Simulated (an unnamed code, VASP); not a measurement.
## One calculation of MnH2O2, two programs

INCAR

```
SYSTEM = MnH2O2
PREC = Accurate
ENCUT = 520
EDIFF = 1E-7
ISMEAR = -1
SIGMA = 0.05
LREAL = .False.
LASPH = .True.
NELM = 100
ALGO = Normal
ISIF = 2
LWAVE = .False.
LCHARG = .False.
ISPIN = 2
MAGMOM = 4 0 0 0 0
LORBIT = 11
LMAXMIX = 4
GGA = PE
NBANDS = 26
```

File KPOINTS:

```
Automatic mesh
0
Gamma
  9 9 6
  0 0 0
```

File POSCAR:

```
MnH2O2
1.0
    3.5825557260      0.0000000000      0.0000000000
   -1.7912778630      3.1025842692      0.0000000000
    0.0000000000      0.0000000000      4.4375526268
Mn O H
1 2 2
Direct
    0.3333333333      0.6666666667      0.9772430000
    0.6666666667      0.3333333333      0.2069390000
    0.0000000000      0.0000000000      0.7957940000
    0.6666666667      0.3333333333      0.4254620000
    0.0000000000      0.0000000000      0.0170370000
```

File input.yaml:

```yaml
crystal:
  lattice:
    - [3.582555726, 0.0, 0.0]
    - [-1.791277863, 3.1025842692, 0.0]
    - [0.0, 0.0, 4.4375526268]
  atoms:
    - { symbol: Mn, position: [0.3333333333, 0.6666666667, 0.977243], spin: 4.0 }
    - { symbol: O, position: [0.6666666667, 0.3333333333, 0.206939] }
    - { symbol: O, position: [0.0, 0.0, 0.795794] }
    - { symbol: H, position: [0.6666666667, 0.3333333333, 0.425462] }
    - { symbol: H, position: [0.0, 0.0, 0.017037] }
hamiltonian:
  xc: pbe
  pseudopotentials: { kind: paw }
magnetization:
  spin_polarized: true
kpoints:
  mp_grid: { grid: [9, 9, 6] }
scf:
  occupations: { method: fermi_dirac, width: 0.05 }
output:
  forces: true
  stress: true
  eigenvalues: true
```

Change from the starting cell: volume scaled by 0.98.

Alike in both runs: task single point; functional PBE; k mesh 9 × 9 × 6; occupations fermi-dirac, width 0.05 eV; collinear spin, ferromagnetic start.

|  | VASP | unnamed code |
| --- | --- | --- |
| version | VASP 6.6.1 | unnamed code |
| potentials or method | VASP PAW PBE potentials, release 64 (Mn_pv, O, H) | unnamed-code PAW |
| plane-wave cutoff (eV) | 520 | 420 |
| valence electrons in the cell | 27 | 29 |

```tsv
	VASP	unnamed code	unnamed code less VASP
gap on the k mesh at the Fermi level (eV)	0.78	0.77	-0.018
least direct gap on the mesh (eV)	0.87	0.85	-0.018
pressure (GPa)	1.3	1.1	-0.16
largest component of the traceless stress (GPa)	1.95	1.48	-0.464
rms of the force components (eV/Å)	0.200	0.133	-0.0669
net moment per atom (μB)	1.00	1.00	0.000
size of the moment on the site where the two differ most (μB)	4.51	4.07	-0.441
```

Site moments also hang on the region over which each program counts them. Atom by atom the forces differ by 0.069 eV/Å (rms over components). The two sets of potentials don't hold the same shells in valence.

Caveats: a cell with one magnetic atom can't hold antiferromagnetic order, which such compounds often take; an odd mesh through Γ misses points on the zone boundary, where band edges often lie (VASP); odd divisions of the mesh miss points on the zone boundary, where band edges often lie, so the gap on the mesh can be too wide (unnamed code); the pressure holds a Pulay correction of +0.7 GPa for the finite cutoff (unnamed code).

How long it took:

|  | VASP | unnamed code |
| --- | --- | --- |
| wall time | not given | 17 s |
| run on | 1 core | 2 threads |
| processor | Intel Xeon 6975P-C (Granite Rapids) | Intel Xeon at 2.5 GHz (Skylake/Cascade Lake) |
| launch command | `mpirun -np 1 vasp_std > vasp.out` | `dft run input.yaml --threads 2 --pin off --max-ram 5120MiB --backend cpu --events-out ev --progress --plain --runs-dir out` |

Each time is that of a single run on a host shared with other jobs, which can slow it. A run may also have computed things that aren't shown. The unnamed code was a development build. These times show the scale of the cost.
